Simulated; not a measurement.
Sr3V2O8 (R-3m) from a database of computed structures at its r2SCAN geometry, run at 2 levels of theory. (Simulation; no magnetic order is allowed.)

The PBE+SOC input:
```yaml
crystal:
  lattice:
    - [2.8044648539, 1.6191585384, 6.706374128]
    - [-2.8044648539, 1.6191585384, 6.706374128]
    - [0.0, -3.2383170767, 6.706374128]
  atoms:
    - { symbol: Sr, position: [0.7980403933, 0.7980403933, 0.7980403933] }
    - { symbol: Sr, position: [0.2019596067, 0.2019596067, 0.2019596067] }
    - { symbol: Sr, position: [0.0, 0.0, 0.0] }
    - { symbol: V, position: [0.5939449539, 0.5939449539, 0.5939449539] }
    - { symbol: V, position: [0.4060550461, 0.4060550461, 0.4060550461] }
    - { symbol: O, position: [0.7311271921, 0.2334210491, 0.7311271921] }
    - { symbol: O, position: [0.2334210491, 0.7311271921, 0.7311271921] }
    - { symbol: O, position: [0.7311271921, 0.7311271921, 0.2334210491] }
    - { symbol: O, position: [0.2688728079, 0.7665789509, 0.2688728079] }
    - { symbol: O, position: [0.7665789509, 0.2688728079, 0.2688728079] }
    - { symbol: O, position: [0.3219421638, 0.3219421638, 0.3219421638] }
    - { symbol: O, position: [0.6780578362, 0.6780578362, 0.6780578362] }
    - { symbol: O, position: [0.2688728079, 0.2688728079, 0.7665789509] }
kpoints:
  mp_grid: { grid: [6, 6, 6] }
  band_path:
    path:
      - [0.0, 0.0, 0.0]
      - [0.5, 0.5, 0.5]
      - [0.7944725157, 0.2055274843, 0.5]
      - [0.5, -0.2055274843, 0.2055274843]
      - [0.5, 0.0, 0.0]
      - [0.3527637422, -0.3527637422, 0.0]
      - [0.6472362578, 0.0, 0.3527637422]
      - [0.5, 0.0, 0.5]
      - [0.0, 0.0, 0.5]
      - [0.3333333333, 0.3333333333, -0.3333333333]
    npoints: 1
hamiltonian:
  xc: pbe
scf:
  occupations: { method: fixed }
  n_extra_bands: 14
magnetization:
  noncollinear: true
  spin_orbit: true
output:
  forces: true
  stress: true
  eigenvalues: true
```

Main results, then, where recorded, the levels near the gap in eV from the Fermi energy (columns number the bands from 0), one row a point of the path (Γ, T, H₂, H₀, L, S₀, S₂, F, L, (1/3, 1/3, -1/3)):
```
Crystal: 13 atoms, lattice volume = 182.717 Å³
Symmetry: 12 space group operations + 12 with time reversal
Magnetic group: BNS 166.98 (UNI 1328)
```
```
Basis set: ecut = 420 eV, 3611 PW (Γ)
k-points: 32 of 216
SCF converged after 11 iterations
Free energy (F): -21016.583767 eV
Fermi energy:    6.860177 eV
--- Forces (eV/Å), atoms counted from 1 ---
  atom   1  Sr      0.00000      0.00000    -0.03911
  atom   2  Sr      0.00000      0.00000      0.03911
  atom   3  Sr      0.00000      0.00000      0.00000
  atom   4  V       0.00000      0.00000      0.03674
  atom   5  V       0.00000      0.00000    -0.03674
  atom   6  O       0.30226    -0.17451    -0.11859
  atom   7  O     -0.30226    -0.17451    -0.11859
  atom   8  O       0.00000      0.34902    -0.11859
  atom   9  O     -0.30226      0.17451      0.11859
  atom  10  O       0.30226      0.17451      0.11859
  atom  11  O       0.00000      0.00000    -0.35795
  atom  12  O       0.00000      0.00000      0.35795
  atom  13  O       0.00000    -0.34902      0.11859
--- Stress (GPa, compression-positive) ---
        3.660502       0.000000       0.000000
        0.000000       3.660502       0.000000
        0.000000       0.000000       3.321476
  P = ⅓ Tr σ = 3.5475 GPa (35.475 kbar)
```

With PBE+SOC the valence top lies at T and the conduction bottom at L, 3.70 eV higher; the smallest vertical gap, at k = (1/3, 1/3, -1/3), is 3.87 eV.

Task: Another run on the same cell gave
```
Basis set: ecut = 500 eV, 4621 PW (Γ)
k-points: 32 of 216
SCF converged after 10 iterations
Free energy (F): -21067.988874 eV
Fermi energy:    6.453140 eV
--- Forces (eV/Å), atoms counted from 1 ---
  atom   1  Sr      0.00000      0.00000      0.00033
  atom   2  Sr      0.00000      0.00000    -0.00033
  atom   3  Sr      0.00000      0.00000      0.00000
  atom   4  V       0.00000      0.00000      0.00309
  atom   5  V       0.00000      0.00000    -0.00309
  atom   6  O       0.00125    -0.00072    -0.00077
  atom   7  O     -0.00125    -0.00072    -0.00077
  atom   8  O       0.00000      0.00145    -0.00077
  atom   9  O     -0.00125      0.00072      0.00077
  atom  10  O       0.00125      0.00072      0.00077
  atom  11  O       0.00000      0.00000      0.00192
  atom  12  O       0.00000      0.00000    -0.00192
  atom  13  O       0.00000    -0.00145      0.00077
--- Stress (GPa, compression-positive) ---
        0.014270       0.000000       0.000000
        0.000000       0.014270       0.000000
        0.000000       0.000000       0.005931
  P = ⅓ Tr σ = 0.0115 GPa (0.115 kbar)
```
```tsv
band_49	band_50	band_51	band_52	band_53	band_54
-0.330	-0.278	-0.011	4.376	4.376	4.377
-0.024	0.000	0.000	4.319	4.319	4.412
-0.404	-0.255	-0.244	4.343	4.385	4.488
-0.404	-0.255	-0.244	4.343	4.385	4.488
-0.390	-0.290	-0.226	4.101	4.528	4.589
-0.426	-0.357	-0.200	4.339	4.374	4.515
-0.426	-0.357	-0.200	4.339	4.374	4.515
-0.418	-0.262	-0.060	4.360	4.375	4.514
-0.390	-0.290	-0.226	4.101	4.528	4.589
-0.328	-0.304	-0.038	4.226	4.425	4.525
```
Which level of theory and mesh gave it?

Result: It is r2SCAN, on 6×6×6; the blocks that differ from the first input, but for the band path:
```yaml
hamiltonian:
  xc: r2scan
scf:
  occupations: { method: fixed }
  n_extra_bands: 7
```
(magnetization left out)
r2SCAN gives an indirect gap of 4.10 eV, from T to L; the least direct gap is 4.26 eV at k = (1/3, 1/3, -1/3). The mean stress is close to zero (0.01 GPa).

Totals of different functionals, or with and without spin-orbit coupling, can't be compared.

Only the levels marked +SOC include spin-orbit coupling.

Timing: 5 timed runs behind this (inputs of 13 atoms) took 18 to 80 s of wall time each (median 29 s), on one NVIDIA H100 GPU, with 2 threads of AMD EPYC 7R13 (Zen 3). Among them: r2SCAN single point, 18 s; PBE band structure, 29 s; r2SCAN relaxation, 70 s; PBE relaxation, 80 s. The times give a sense of scale, and aren't a controlled comparison. The hosts were shared, and the program was a development build.
